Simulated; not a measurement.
# Ta2O5 (P2/m): band structure with PBEsol+U

Aim: the band structure of Ta2O5 with PBEsol+U.

All numbers are computed with an electronic-structure code; they aren't measurements. Logs are shortened: lines on timing, memory, paths and dates and some standing lists are left out, and cuts for length are marked.

## 1. The crystal as given

Symmetry: P2/m, No. 10, monoclinic system. The conventional cell has a = 3.841 Å, b = 3.863 Å, c = 6.778 Å, α = 90.00°, β = 105.57°, γ = 90.00°. Around Ta (site symmetry m) lie 5 O at 1.90 to 2.00 Å. O (site symmetry 2/m) has 2 Ta at 1.90 Å as nearest neighbours. Around O (site symmetry m) lie 3 Ta at 1.98 to 2.21 Å. O (site symmetry m) is surrounded by 2 Ta at 1.93 Å.

The cell comes from a database or a generator and needn't be the stable form of this composition.

## 2. Band structure, PBEsol+U

The input, input.yaml:

```yaml
crystal:
  lattice:
    - [3.8414080139, 0.0, 0.0]
    - [0.0, 3.86271575, 0.0]
    - [-1.8189421445, 0.0, 6.5289594201]
  atoms:
    - { symbol: Ta, position: [0.35046927, 0.0, 0.20868547] }
    - { symbol: Ta, position: [0.64953073, 0.0, 0.79131453] }
    - { symbol: O, position: [0.5, 0.0, 0.5] }
    - { symbol: O, position: [0.81023943, 0.0, 0.12937875] }
    - { symbol: O, position: [0.18976057, 0.0, 0.87062125] }
    - { symbol: O, position: [0.3378757, 0.5, 0.20167071] }
    - { symbol: O, position: [0.6621243, 0.5, 0.79832929] }
hamiltonian:
  xc: pbesol
  pseudopotentials: { kind: paw }
  hubbard: { sites: [{ species: Ta, l: d, u_eff: 6.2 }] }
kpoints:
  mp_grid: { grid: [7, 7, 4] }
  band_path:
    path:
      - [[0.0, 0.0, 0.0], [0.0, 0.0, 0.5], [-0.4568498656, 0.0, 0.7163226273], [-0.5, 0.0, 0.5], [-0.5, 0.5, 0.5], [-0.5431501344, 0.5, 0.2836773727], [-0.5, 0.5, 0.0], [-0.5, 0.0, 0.0], [-0.5431501344, 0.0, 0.2836773727]]
      - [[-0.4568498656, 0.5, 0.7163226273], [0.0, 0.5, 0.5], [0.0, 0.5, 0.0]]
      - [[0.0, 0.0, 0.5], [0.0, 0.5, 0.5]]
    npoints: 10
scf:
  occupations: { method: fermi_dirac, width: 0.05 }
  n_extra_bands: 17
output:
  forces: true
  stress: true
  eigenvalues: true
  fatbands: true
```

Potentials or basis: built-in PAW.

Started as:

```
$ dft run input.yaml --threads 4 --pin off --max-ram 11264MiB --backend cpu --events-out ev --progress --plain --runs-dir out
```

The log of the run:

```text
Warning: RAYON_NUM_THREADS=4 ignored (pool sized by the plan → 4); use --threads N
Ta: projections on atomic orbitals take those of the free atom [Kr 4d10 4f14] 5s2 5p6 5d3 6s2, of charge +0.00 (hamiltonian.pseudopotentials.projection_atoms); the dataset's partial waves leave at most 6.0e-5 of an orbital's norm unspanned inside its sphere
O: projections on atomic orbitals take those of the free atom [He] 2s2 2p4, of charge +0.00 (hamiltonian.pseudopotentials.projection_atoms); the dataset's partial waves leave at most 1.9e-8 of an orbital's norm unspanned inside its sphere
scf.n_extra_bands = 17 over 28 filled bands (N_el = 56.0): the run solves 45 bands
Engine: dft, aarch64-unknown-linux-gnu
Pseudopotentials: kind: paw
Pseudopotential: Ta, paw, valence charge 13, recommended cutoff 420 eV (normal), Ta.paw
Pseudopotential: O, paw, valence charge 6, recommended cutoff 420 eV (normal), O.paw
Functional definition: PBEsol
  exchange = pbesol_x
  correlation = pbesol_c
Crystal: 7 atoms, lattice volume = 96.878 Å³
Basis set: ecut = 420 eV, 1913 PW (Γ), exchange–correlation on 54×54×96 points (8 copies of the dense FFT grid, shifted against one another)
Bands: 45, of which v1, the nominal top of the filled ones, is band 28 counted from 1 (27 counted from 0)
Symmetry: 4 space group operations
Space group: P2/m (ITA 10), of the structure as read, at distance tolerance 4.6e-5 Å
k-points: 60 of 196
Non-local potential: Ta, projectors of the file, l = 0: 3, l = 1: 2, l = 2: 2, l = 3: 1
Non-local potential: O, projectors of the file, l = 0: 2, l = 1: 2, l = 2: 1
PAW form: soft (Blöchl's): semilocal exchange-correlation on the pseudo side does not see the compensation charge
PAW frozen core: Ta, regenerated for the run's functional, and the local potential with it (the file was generated under x = pbe(κ = 0.804, μ = 0.2195149727645171), c = pbe(β = 0.06672455060314922))
PAW frozen core: O, regenerated for the run's functional, and the local potential with it (the file was generated under x = pbe(κ = 0.804, μ = 0.2195149727645171), c = pbe(β = 0.06672455060314922))
PAW one-centre angular grid: Ta, 590 points (default); XC on 64 Gauss nodes
PAW one-centre angular grid: O, 110 points (default); XC on 64 Gauss nodes
Initial density: superposition of atomic densities (chi_scale 0.1, normalization cell, long waves of neutral atoms under a Hubbard term (reshape's long-wave potential 0.02 eV rms, cloud 2.36 Å wide))
Initial wavefunctions: pseudopotential atomic-orbital guess
Functional: x = pbesol(κ = 0.804, μ = 0.12345679012345678), c = pbesol(β = 0.046)
SCF iter   1: F=—  HF=-22413.525915 eV  |F-HF|=—  |Δ(HF+E_count)|=         —  Δρ=8.32e-2  dr2=6.44e0  ethr=3.10e-3  ⟨swp⟩=6.0  Hψ=11463  notcnv=0  defer=136
preconditioner: auto → Resta (q_TF=auto, 2.490 Å⁻¹)  ε∞=3.2  [insulator: Δε(μ)=3.934 eV  Ē_g=15.956 eV  σ=0.050 eV  W_gap=1.00  n_scr=26 (ndim 8)  ℏωp=23.9 eV  f_vac=0.086  D(μ)=0.00/eV (n_scr^D=0)  ε∞_Penn≈3.2]
SCF iter   2: F=—  HF=-22412.310795 eV  |F-HF|=—  |Δ(HF+E_count)|=    1.22e0  Δρ=4.18e-2  dr2=7.77e-1  ethr=3.10e-3  ⟨swp⟩=2.2  Hψ=4793  notcnv=0  defer=599
SCF iter   3: F=—  HF=-22412.252283 eV  |F-HF|=—  |Δ(HF+E_count)|=   5.85e-2  Δρ=1.92e-2  dr2=2.58e-1  ethr=1.39e-3  ⟨swp⟩=2.4  Hψ=3308  notcnv=0  defer=599
SCF iter   4: F=—  HF=-22412.254438 eV  |F-HF|=—  |Δ(HF+E_count)|=   2.15e-3  Δρ=4.57e-3  dr2=1.80e-2  ethr=4.60e-4  ⟨swp⟩=2.2  Hψ=3863  notcnv=0  defer=601
SCF iter   5: F=—  HF=-22412.256035 eV  |F-HF|=—  |Δ(HF+E_count)|=   1.60e-3  Δρ=1.93e-3  dr2=3.75e-3  ethr=3.22e-5  ⟨swp⟩=2.3  Hψ=4248  notcnv=0  defer=584
SCF iter   6: F=—  HF=-22412.259478 eV  |F-HF|=—  |Δ(HF+E_count)|=   3.44e-3  Δρ=5.42e-4  dr2=4.51e-4  ethr=6.70e-6  ⟨swp⟩=2.0  Hψ=3238  notcnv=0  defer=584
SCF iter   7: F=—  HF=-22412.260506 eV  |F-HF|=—  |Δ(HF+E_count)|=   1.03e-3  Δρ=1.25e-4  dr2=2.81e-5  ethr=8.05e-7  ⟨swp⟩=2.0  Hψ=3405  notcnv=0  defer=584
SCF iter   8: F=—  HF=-22412.260610 eV  |F-HF|=—  |Δ(HF+E_count)|=   1.04e-4  Δρ=1.19e-4  dr2=1.18e-5  ethr=5.01e-8  ⟨swp⟩=2.3  Hψ=3651  notcnv=0  defer=584
SCF iter   9: F=—  HF=-22412.260610 eV  |F-HF|=—  |Δ(HF+E_count)|=   1.33e-7  Δρ=2.22e-5  dr2=4.21e-7  ethr=2.11e-8  ⟨swp⟩=2.0  Hψ=3248  notcnv=0  defer=584
SCF iter  10: F=-22412.260611 eV  HF=-22412.260611 eV  |F-HF|=1.10e-7  |Δ(HF+E_count)|=   1.36e-6  Δρ=4.35e-6  dr2=2.02e-8  ethr=1.79e-10  ⟨swp⟩=12.1  Hψ=14516  notcnv=0
SCF 1 converged in 10 iterations: F = -22412.260611 eV  dr2 = 2.02e-8
NSCF: frozen V_eff on 113 k-points
SCF converged after 10 iterations
Free energy (F): -22412.260611 eV
Harris-Foulkes:  -22412.260611 eV  (|F-HF|=1.10e-7)
Internal energy: -22412.260611 eV  (E = F + TS)
E sigma→0 (E₀):  -22412.260611 eV
Fermi energy:    8.877785 eV
--- Per-component energies (eV) ---
  E_band       = -547.624875
  E_kinetic    = 1598.900401
  E_local      = -4418.755845  (includes V_loc(G=0)·N_el)
  E_nonlocal   = 274.167834
  E_hartree    = 1635.210824
  E_xc         = -794.385915
  E_vxc        = -869.821252  (∫ρ·V_xc dr)
  E_hubbard    = 11.870389  (on-site DFT+U / exact-exchange correction)
  E_vhub       = 7.382147  (the Hubbard potential's part of the band-sum identity)
  E_paw        = -17307.853074  (= ΣΔE_a)
  E_vpaw       = -409.933333  (= ΣTr[D̂ρ^β])
  E_aug_tail   = 0.012512  (compensation charges beyond the density's cutoff)
  E_ewald      = -3412.031471
  E_core_change = 0.603732  (= ΣΔE_core)
  E_smearing   = -0.000000  (= −TS)
  E_closure    = -0.000000  (closes the sum)
  Σ components = -22412.260611   (vs F -22412.260611, Δ=0.00e0)
--- Forces (eV/Å), atoms counted from 1 ---
  atom   1  Ta    -0.03526132    -0.00000000    -0.10414627
  atom   2  Ta     0.03526132     0.00000000     0.10414627
  atom   3  O      0.00000000     0.00000000     0.00000000
  atom   4  O      0.03342207    -0.00000000    -0.20108828
  atom   5  O     -0.03342207     0.00000000     0.20108828
  atom   6  O      0.02587240     0.00000000    -0.00054710
  atom   7  O     -0.02587240    -0.00000000     0.00054710
  max |Σ_I F_I| component: 2.78e-17 eV/Å
--- Stress (GPa, compression-positive) ---
        3.534080       0.000000      -0.093761
        0.000000       1.297464      -0.000000
       -0.093761      -0.000000       1.203440
  P = ⅓ Tr σ = 2.0117 GPa (20.117 kbar)
--- Band table (eV; the first three rows and the last of 60) ---
  k-point 0: bands = ["-61.5164", "-61.5035", "-28.2224", "-28.0647", "-28.0091", "-27.9955", "-27.8604", "-27.8409", "-11.1694", "-10.1653", "-9.5082", "-9.3896", "-9.3827", "2.1543", "2.2161", "2.4916", "4.1506", "4.3969", "4.8075", "4.8121", "5.1313", "5.4646", "5.8277", "6.2954", "6.3252", "6.5386", "6.6514", "6.7505", "10.4062", "10.7875", "10.9061", "12.2478", "12.2868", "12.4279", "13.9274", "14.6779", "14.6853", "15.4763", "15.6445", "17.5100", "18.0709", "19.9816", "21.4633", "21.6796", "22.2395"]
  k-point 1: bands = ["-61.5161", "-61.5054", "-28.1959", "-28.0663", "-28.0245", "-28.0061", "-27.8589", "-27.8423", "-11.0875", "-10.1754", "-9.6623", "-9.4265", "-9.2864", "1.5932", "2.4335", "3.0316", "4.1667", "4.5338", "4.5972", "4.7949", "5.0491", "5.5257", "5.9402", "6.3299", "6.3615", "6.4253", "6.5759", "6.6966", "10.3876", "10.8047", "10.8299", "12.3526", "12.3737", "12.8584", "13.8222", "13.9044", "14.8912", "15.0674", "15.9257", "17.1101", "18.8852", "20.2023", "21.1235", "21.5445", "22.0343"]
  k-point 2: bands = ["-61.5155", "-61.5077", "-28.1551", "-28.0674", "-28.0663", "-28.0051", "-27.8572", "-27.8440", "-10.9905", "-10.1892", "-9.8016", "-9.4239", "-9.2559", "1.3998", "2.3811", "3.5831", "4.1830", "4.2961", "4.7502", "4.7784", "4.8896", "5.5932", "6.1110", "6.2427", "6.3424", "6.4770", "6.4843", "6.5996", "10.3703", "10.7592", "10.8282", "12.3741", "12.4869", "13.0428", "13.7136", "14.3141", "14.4434", "15.0224", "15.3001", "17.2558", "19.8960", "20.2800", "20.6237", "21.2407", "21.7022"]
  k-point 59: bands = ["-61.5089", "-61.5085", "-28.2153", "-28.1737", "-28.0605", "-28.0072", "-27.9497", "-27.9427", "-10.0328", "-9.5741", "-9.3361", "-8.2095", "-8.1655", "1.0979", "1.7754", "1.8438", "1.9538", "2.4229", "2.6798", "2.9440", "3.1743", "3.8133", "4.7570", "4.9446", "5.2936", "6.6297", "7.1993", "7.3195", "11.3814", "12.8432", "13.2792", "13.5707", "13.9363", "14.1211", "14.7920", "15.3368", "16.3194", "17.4148", "18.7077", "18.8422", "18.8811", "19.5156", "20.1231", "21.0962", "21.3752"]
Occupation matrices written to <dir>
```

It took 10 s on 4 threads of Arm Neoverse V2, shared host; peak memory 0.7 GiB.

What came out:

| Quantity | Value |
| --- | --- |
| Free energy | -22412.2606 eV |
| Pressure | 2.0 GPa |
| Largest force | 0.204 eV/Å |
| Band gap on the k mesh | 3.05 eV, indirect (least direct gap 3.66 eV) |
| Band gap along the path | 2.99 eV, indirect (least direct gap 3.66 eV) |

Forces on the atoms (eV/Å):
```
Ta  -0.035  0.000 -0.104
Ta   0.035  0.000  0.104
O    0.000  0.000  0.000
O    0.033  0.000 -0.201
O   -0.033  0.000  0.201
O    0.026  0.000 -0.001
O   -0.026  0.000  0.001
```

Stress tensor (GPa, compression positive):
```
 3.53  0.00 -0.09
 0.00  1.30  0.00
-0.09  0.00  1.20
```

Levels at the corners of the path, in eV from the valence-band top:
| point | band 24 | band 25 | band 26 | band 27 | band 28 | band 29 | band 30 | band 31 | band 32 | band 33 |
| --- | --- | --- | --- | --- | --- | --- | --- | --- | --- | --- |
| Γ | -1.08 | -1.05 | -0.84 | -0.73 | -0.63 | 3.03 | 3.41 | 3.53 | 4.87 | 4.91 |
| Y | -1.14 | -1.04 | -0.90 | -0.90 | -0.78 | 2.99 | 3.38 | 3.45 | 4.99 | 5.11 |
| H | -1.61 | -1.37 | -1.25 | -0.97 | -0.79 | 3.22 | 4.03 | 4.60 | 5.18 | 5.28 |
| C | -1.54 | -1.40 | -1.20 | -0.97 | -0.78 | 3.27 | 3.85 | 4.49 | 5.13 | 5.44 |
| E | -2.20 | -2.08 | -0.68 | -0.14 | 0.00 | 3.95 | 5.59 | 6.00 | 6.47 | 6.64 |
| M1 | -2.29 | -2.26 | -0.59 | -0.13 | -0.05 | 4.09 | 5.44 | 5.98 | 6.48 | 6.69 |
| A | -2.25 | -2.06 | -0.58 | -0.13 | -0.03 | 3.99 | 5.54 | 6.01 | 6.47 | 6.62 |
| X | -1.54 | -1.32 | -1.30 | -0.98 | -0.79 | 3.25 | 3.90 | 4.62 | 5.12 | 5.36 |
| H1 | -1.61 | -1.37 | -1.25 | -0.97 | -0.79 | 3.22 | 4.03 | 4.60 | 5.18 | 5.28 |
| M | -2.29 | -2.26 | -0.59 | -0.13 | -0.05 | 4.09 | 5.44 | 5.98 | 6.48 | 6.69 |
| D | -2.28 | -2.12 | -1.90 | -1.37 | -0.30 | 4.99 | 5.72 | 5.90 | 6.15 | 6.16 |
| Z | -2.26 | -2.14 | -1.97 | -1.70 | -0.29 | 4.97 | 5.91 | 6.13 | 6.18 | 6.55 |
| Y | -1.14 | -1.04 | -0.90 | -0.90 | -0.78 | 2.99 | 3.38 | 3.45 | 4.99 | 5.11 |
| D | -2.28 | -2.12 | -1.90 | -1.37 | -0.30 | 4.99 | 5.72 | 5.90 | 6.15 | 6.16 |

Eigenvalues of the final occupation matrices:
```csv
site,spin,trace,eigenvalues
site 1,1,1.32,0.19 0.24 0.24 0.31 0.34
site 2,1,1.32,0.19 0.24 0.24 0.31 0.34
```

Caveat: the k mesh misses the band edges, so the gap on the mesh is wider than the one along the path; the pressure holds a Pulay correction of +0.7 GPa for the finite cutoff; spin-orbit coupling is left out, which moves the levels of the heavy elements; the PAW data sets come from PBE, with cores solved anew for the run's functional, which leaves a small shift of forces and pressure.
